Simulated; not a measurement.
## Charge transition levels of the Mg on the Sn site in SnO₂, term by term

The calculation used DFT PBE, scalar-relativistic, plane waves, PAW. Run with 420 eV cutoff, 2×2×2 k-mesh, shifted by half a step, Gaussian smearing of 0.01 eV, collinear spin in charge -1 alone.

Host crystal, relaxed:

```yaml
crystal:
  lattice:
    - [4.82652, 0.00000, 0.00000]
    - [0.00000, 4.82837, 0.00000]
    - [0.00000, 0.00000, 3.23817]
  atoms:
    - { symbol: Sn, position: [0.50000, 0.50000, 0.50000] }
    - { symbol: Sn, position: [0.00000, 0.00000, 0.00000] }
    - { symbol: O, position: [0.30650, 0.30666, 0.00000] }
    - { symbol: O, position: [0.80650, 0.19334, 0.50000] }
    - { symbol: O, position: [0.19350, 0.80666, 0.50000] }
    - { symbol: O, position: [0.69350, 0.69334, 0.00000] }
```

The Mg on the Sn site was set at (0.500, 0.500, 0.500) of the host cell, in a supercell of 48 sites (604 Å³), relaxed at fixed cell in each charge q. The host's Kohn–Sham gap is 0.68 eV and its static dielectric constant 13.0 (mean). For each charge: the supercell's free energy over the neutral one with q electrons exchanged at the valence band top, F(q) − F(0) + qE_v; the image-charge term; and the term that aligns the potential far from the defect with the host's.

```
 q F(q) − F(0) + qE_v (eV) image charge (eV) alignment (eV)
 0                    0.000              0.000           0.000
-1                   -0.600              0.191           0.332
-2                   -0.961              0.763           0.518
```

Question: Add the terms and find the levels between neighbouring charges, ε(q/q′) = [A(q′) − A(q)]/(q − q′), with and without the two corrections.

Answer: A(q): 0.000 eV for 0, -0.076 eV for -1, 0.321 eV for -2.
| level | corrected (eV over E_v) | uncorrected (eV) |
| --- | --- | --- |
| (0/-1) | -0.08 | -0.60 |
| (-1/-2) | 0.40 | -0.36 |

As a check, a point charge in a simple cubic cell of this volume has q²αe²/(2εL) = 0.186 q² eV (e² = 14.40 eV Å, α = 2.837, L = 8.45 Å); the shape of the real cell and the anisotropy of ε can change it somewhat. The term grows as q², so it pushes donor levels down and acceptor levels up. The program doubts the alignment for q = -1, -2, so levels beside it are uncertain by about that term.

Question: Which of these charges is lowest with the Fermi level at the valence band top, at mid-gap and at the conduction band bottom?

Answer: The line A(q) + qE_F that lies lowest gives the charge: -1 at E_F = 0.00 eV, -1 at E_F = 0.34 eV, -2 at E_F = 0.68 eV. (0/-1) falls outside this Kohn–Sham gap, so the change of charge isn't reached within it; the real gap is usually wider and may hold a localised level, while a level that comes from a carrier in the host's bands only marks the band edge and moves with it. In charge 0 the extra carrier may sit in the host's bands, sampled away from their edge; a term of -0.07 eV would put the level beside it at that edge (it also undoes corrections that don't apply to a spread carrier) and isn't included above. Charges beyond those computed could lie lower near the band edges.

Question: The neutral defect forms at 1.74 eV with atoms taken from and returned to the elements. What are the formation energies at those three Fermi levels, and what share of sites would hold the defect at 1200 K with E_F at mid-gap, if the host still stood at that temperature?

Answer: E_f = E_f(0) + A(q) + qE_F = 1.66, 1.32, 0.70 eV. In the dilute limit the share is exp(−E_f/k_BT) = exp(−1.322/0.1034) = 2.8×10⁻⁶, leaving out degeneracy and vibrational entropy. Both elements stand at their elemental potentials, a limit that the host or competing compounds often put out of reach. The small cell and the narrow Kohn–Sham gap leave errors of tenths of an eV or more, which change the share by orders of magnitude.

Timing: 7 of the runs behind this (inputs of 2 to 48 atoms) needed 5.3 s to 3.1 min of wall time each (median 39 s), on 1 to 4 threads of Arm Neoverse V1 (where recorded). Among them: PBE single point, 14 s on 4 threads; PBE relaxation (3 runs), 76 s to 3.1 min each on 4 threads. Launch command of the longest: `dft run input.yaml --threads 4 --pin off --max-ram 6144MiB --backend cpu --events-out ev --progress --plain --runs-dir out`. This isn't a like-for-like benchmark. Some machines were shared, so the times are rough. The program was a development build.
